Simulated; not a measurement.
**What strain does to MgZnO2 (R-3m)**

A 4-atom cell of MgZnO2 (R-3m) from a materials database, relaxed with r2SCAN. Space group R-3m (No. 166), trigonal; conventional cell a = 3.001 Å, c = 14.625 Å, 9.50 Å³ an atom. Around Mg lie 6 O at 2.10 Å; around Zn lie 6 O at 2.14 Å; around O lie 3 Mg at 2.10 Å and 3 Zn at 2.14 Å.

The axes x, y and z are those of this cell:
```
Mg Zn O
1.0
     1.50035    0.86622    4.87497
    -1.50035    0.86622    4.87497
     0.00000   -1.73245    4.87497
Mg Zn O
1 1 2
Direct
  0.00000 0.00000 0.00000
  0.50000 0.50000 0.50000
  0.25225 0.25225 0.25225
  0.74775 0.74775 0.74775
```

Unstrained: PBE gives an indirect gap of 2.678 eV, from T to Γ; the least direct gap is 3.005 eV at Γ. r2SCAN gives an indirect gap of 3.382 eV, from T to Γ; the least direct gap is 3.719 eV at Γ. The HSE06 gap is indirect, 4.471 eV (T to Γ), below the direct gap of 4.845 eV at Γ. Meshes: PBE 10×10×10, r2SCAN 10×10×10, HSE06 6×6×6. Strains are changes of length per length. After each strain the atoms were relaxed again with r2SCAN within the symmetry that the strain leaves, so tilts or polar shifts that break it weren't tested; points keep the names that they have in the unstrained zone. No spin polarisation and no zero-point or thermal motion.

Changes of the least gap in eV (an overlap counts as a negative gap):
```
                                                       strain  volume change (%)  space group     PBE  r2SCAN   HSE06  energy rise, r2SCAN (meV/atom)
                                     uniaxial +3.65 % along y               +3.6         C2/m  -0.293  -0.307  -0.336                            12.2
                            isotropic -4.71 % on every length              -13.5         R-3m  +1.049  +1.096  +1.228                           124.0
epitaxial +1.51 % in the xy plane, free normal strain -0.85 %               +2.2         R-3m  -0.113  -0.120  -0.137                             5.0
                                     uniaxial +3.73 % along z               +3.7         R-3m  -0.316  -0.328  -0.370                            13.6
```

Uniaxial +3.65 % along y, other directions held. HSE06: the gap goes from 4.471 to 4.135 eV (-0.336 eV). Stress change with r2SCAN, compression positive: xx -3.58, yy -10.91, zz -3.11, yz -1.39 GPa.

Isotropic -4.71 % on every length. HSE06: the gap goes from 4.471 to 5.699 eV (+1.228 eV). Stress change with r2SCAN, compression positive: xx +35.25, yy +35.25, zz +35.09 GPa. For HSE06, dE_g/d ln V = -8.5 eV over this step.

Epitaxial +1.51 % in the xy plane, free normal strain -0.85 %. HSE06: the gap goes from 4.471 to 4.334 eV (-0.137 eV). Stress change with r2SCAN, compression positive: xx -5.51, yy -5.51, zz -0.01 GPa.

Uniaxial +3.73 % along z, other directions held. HSE06: the gap goes from 4.471 to 4.101 eV (-0.370 eV). Stress change with r2SCAN, compression positive: xx -3.04, yy -3.04, zz -12.11 GPa.

Wall time of the runs with 4 atoms in the input: PBE single point (5 runs), 4.2 to 12 s each; r2SCAN single point (5 runs), 8.9 to 20 s each; HSE06 single point (5 runs), 2.4 to 4.9 min each. They ran on 4 threads of Intel Xeon at 2.5 GHz (Skylake/Cascade Lake). Launch command: `dft run input.yaml --threads 4 --pin off --max-ram 4608MiB --backend cpu --events-out ev --progress --plain --runs-dir out`. This isn't a like-for-like benchmark. The hosts were shared, so the times are rough. The program was a development build.
